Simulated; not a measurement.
Crystal: LaSi3Ir.

```
CELL_PARAMETERS angstrom
-2.13900 2.13900 4.91500
2.13900 -2.13900 4.91500
2.13900 2.13900 -4.91500
ATOMIC_POSITIONS crystal
Ir 0.65530 0.65530 0.00000
La 0.00000 0.00000 0.00000
Si 0.41120 0.41120 0.00000
Si 0.26150 0.76150 0.50000
Si 0.76150 0.26150 0.50000
```

```yaml
Program: an electronic-structure code
Task: relaxation of cell and atoms
Functional: revPBE
Dispersion: D4
Potentials_or_basis: built-in PAW
Cutoff: "420 eV (not typed: the program's choice for these potentials)"
k_mesh: 9 × 9 × 9
Occupations: fermi-dirac, width 0.05 eV
Spin: no spin polarisation
```

At the start: volume 17.99 Å³/atom.

Q: Where does the relaxation end?

A: It ends after 6 steps and the volume is 17.51 Å³/atom (-2.7 %); space group I4mm (No. 107, to 0.05 Å).

The path:
```
step  energy change (eV)  largest force (eV/Å)  volume (Å³)
   1              0.0000                0.4638        89.95
   2             -0.0330                0.0992        86.86
   3             -0.0362                0.0401        87.54
   4             -0.0363                0.0205        87.57
   5             -0.0364                0.0017        87.54
   6             -0.0359                0.0018        87.54
```

Final structure:
```
Ir La Si
1.0
    -2.11402    2.11402    4.89701
     2.11402   -2.11402    4.89701
     2.11402    2.11402   -4.89701
Ir La Si
1 1 3
Direct
  0.65202 0.65202 0.00000
  0.00005 0.00005 0.00000
  0.41040 0.41040 0.00000
  0.26352 0.76352 0.50000
  0.76352 0.26352 0.50000
```

Caveat: the plane-wave basis is chosen anew once the cell has moved, so the energies of steps on either side of that aren't comparable; the PAW data sets come from PBE, with cores solved anew for the run's functional, which leaves a small shift of forces and pressure.

Timing: the revPBE+D4 cell relaxation behind this (5 atoms in its input) took 25 s on 2 threads of Intel Xeon 6975P-C (Granite Rapids), with a peak memory of 0.53 GiB. The command was `dft run input.yaml --threads 2 --pin off --max-ram 5632MiB --backend cpu --events-out ev --progress --plain --runs-dir out`. The host was shared, so the time is rough. The program was a development build.
